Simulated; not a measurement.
## CdS with Zn replacing Cd: field gradients at two levels of theory

Cell: a supercell of CdS (wurtzite type, P6_3mc) built from an entry of the Crystallography Open Database (COD), with the ions relaxed around the defect (PBE).

Space group P3m1 (No. 156); a = 8.3000, c = 13.4740 Å, γ = 120.00°.

```csv
site,Wyckoff,site symmetry,x,y,z
Zn,1a,3m.,0.0000,0.0000,0.9998
Cd2,1a,3m.,0.0000,0.0000,0.4992
Cd3,3d,.m.,0.9999,0.4999,0.9986
Cd4,3d,.m.,0.0022,0.5011,0.4999
Cd9,3d,.m.,0.1648,0.8352,0.2462
Cd10,3d,.m.,0.1651,0.8349,0.7539
Cd15,1c,3m.,0.6667,0.3333,0.2508
Cd16,1c,3m.,0.6667,0.3333,0.7469
S17,1a,3m.,0.0000,0.0000,0.1757
S18,1a,3m.,0.0000,0.0000,0.6876
S19,3d,.m.,0.9993,0.4997,0.1876
S20,3d,.m.,0.0033,0.5016,0.6895
S25,3d,.m.,0.1663,0.8337,0.4356
S26,3d,.m.,0.1578,0.8422,0.9434
S31,1c,3m.,0.6667,0.3333,0.4399
S32,1c,3m.,0.6667,0.3333,0.9359
```

One atom of each set is listed.

First run. Computed with an electronic-structure code: DFT, PBE, plane waves and PAW, scalar-relativistic, 420 eV cutoff, Γ-centred 3×3×2 k-points, Fermi–Dirac smearing 0.01 eV.

```csv
site,V_zz (10²¹ V/m²),η
Zn,-0.29,0.00
Cd3,1.85,0.38
Cd4,0.47,0.37
Cd9,1.02,0.42
Cd10,-0.76,0.50
Cd15,0.15,0.00
Cd16,1.07,0.00
S17,1.21,0.00
S18,0.37,0.00
S19,-0.47,0.02
S20,0.43,0.59
S25,0.60,0.11
S26,1.58,0.22
S32,-0.34,0.00
```

Second run. The same atoms and settings, except that the functional is r2SCAN and the cutoff is 500 eV.

**Question.** Given the first result, estimate the second.

**Answer.** 

| site | V_zz | η | change of V_zz |
| --- | --- | --- | --- |
| Zn | -0.29 | 0.00 | 0.00 |
| Cd3 | 1.97 | 0.32 | +0.12 |
| Cd4 | 0.52 | 0.38 | +0.05 |
| Cd9 | 1.10 | 0.39 | +0.08 |
| Cd10 | -0.82 | 0.49 | -0.06 |
| Cd15 | 0.19 | 0.00 | +0.04 |
| Cd16 | 1.18 | 0.00 | +0.11 |
| S17 | 1.22 | 0.00 | +0.01 |
| S18 | 0.33 | 0.00 | -0.04 |
| S19 | -0.43 | 0.06 | +0.04 |
| S20 | 0.42 | 0.58 | -0.01 |
| S25 | 0.60 | 0.12 | 0.00 |
| S26 | 1.58 | 0.20 | 0.00 |
| S32 | -0.30 | 0.00 | +0.04 |

The largest change of V_zz is on Cd3, from 1.85 to 1.97. In per cent, |V_zz| changes by +7 to +10 on Cd, -1 to +1 on S (all sites that start above 0.5). The table leaves out 2 of the 16 sites, with |V_zz| up to 0.13; their tensors move by 0.02 at most along any direction. The statements above cover all sites.

The defect repeats with the cell of 32 atoms, so it feels its images: sites between two images don't show the values beside a lone defect, and zeros or small values of η there can come from the images' arrangement. Cd and S carry a gradient in the pure host already, so the values there aren't the defect's effect alone. The relaxation keeps the site symmetry 3m of the start, so the impurity can move only along its axis; a start off the site could end lower.
For the first run: Without spin–orbit coupling (the program notes it for Cd) the gradients can shift by some per cent, and by up to a factor of two as the program warns.
For the second run: Without spin–orbit coupling (the program notes it for Cd) the gradients can shift by some per cent, and by up to a factor of two, as the program warns. With these PAW files V_zz is typically within 2 to 3 % of all-electron values, but misses above 10 % occur on Zn.

Time and hardware: of two timed runs behind this (inputs of 32 atoms), the shorter took 92 s of wall time and the longer 2 min, on 4 threads of Arm Neoverse V2. Launch command: `dft run input.yaml --threads 4 --pin off --max-ram 8192MiB --backend cpu --events-out ev --progress --plain --runs-dir out`. The machines were shared, and the program was a development build.
